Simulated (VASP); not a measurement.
# Density of states: k-point mesh in 9 materials

VASP 6.6.1, density of states. Wanted: density of states by 0.5 eV bins within 20 %; centre of the states within 12 eV below the valence top within 0.1 eV; states at the Fermi level within 20 %.

How a row was found: one setting at a time is tightened, the rest of the input stays as it is, and the loosest value from which all tighter runs agree with the tightest within half of the tolerance is taken.

| Material | Functional | Density of states by 0.5 eV bins: mesh (spacing, 1/Å) | Centre of the states within 12 eV below the valence top: mesh (spacing, 1/Å) | States at the Fermi level: mesh (spacing, 1/Å) |
|---|---|---|---|---|
| Ni₃Al (Pm-3m) | PBEsol | 6 × 6 × 6 (0.30) | ≤ 4 × 4 × 4 (≥ 0.45) | 6 × 6 × 6 (0.30) |
| Ba (Fm-3m) | LDA | 10 × 10 × 10 (0.17) | 7 × 7 × 7 (0.24) | 12 × 12 × 12 (0.14) |
| TiAl (P4/mmm) | LDA | 8 × 8 × 6 (0.28) | ≤ 5 × 5 × 4 (≥ 0.44) | 11 × 11 × 8 (0.20) |
| Ti (Im-3m) | RPBE | 10 × 10 × 10 (0.27) | ≤ 7 × 7 × 7 (≥ 0.39) | ≤ 7 × 7 × 7 (≥ 0.39) |
| Zn (Fm-3m) | RPBE | 13 × 13 × 13 (0.21) | 8 × 8 × 8 (0.35) | 16 × 16 × 16 (0.17) |
| AlFe (Pm-3m) | AM05 | 7 × 7 × 7 (0.31) | ≤ 5 × 5 × 5 (≥ 0.43) | 15 × 15 × 15 (0.14) |
| CoSi (Pm-3m) | LDA+U | 9 × 9 × 9 (0.25) | 9 × 9 × 9 (0.25) | 16 × 16 × 16 (0.14) |
| Ag (Fm-3m) | RPBE | 8 × 8 × 8 (0.33) | 8 × 8 × 8 (0.33) | 10 × 10 × 10 (0.27) |
| Ti (P6_3/mmc) | revPBE | 8 × 8 × 4 (0.34) | 8 × 8 × 4 (0.34) | 8 × 8 × 4 (0.34) |

A ≤ means that even the loosest run tried was enough; a > means that the value before the tightest run was still off, so the need isn't settled.

The spacing is the largest over the three reciprocal axes, with the factor 2π.

In 6 of the 9 materials the density of states by 0.5 eV bins asks for a tighter value than the centre of the states within 12 eV below the valence top, and in 3 both need the same.

Wall-clock times: LDA relaxation (2 runs), 8.5 to 9.8 min each on one MPI rank; RPBE relaxation (3 runs), 4.7 to 12 min each on one MPI rank; AM05 relaxation (2 atoms), 16 min on one MPI rank; PBEsol relaxation (4 atoms), 21 min on 2 MPI ranks; revPBE relaxation (2 atoms), 25 min on one MPI rank; LDA+U relaxation (2 atoms), 27 min on one MPI rank. They ran on various AMD EPYC and Intel Xeon processors. Launch command of the longest: `mpirun -np 1 vasp_std > vasp.out`. Each time covers all that its run computed. The hosts were shared with other jobs, which can slow a run.
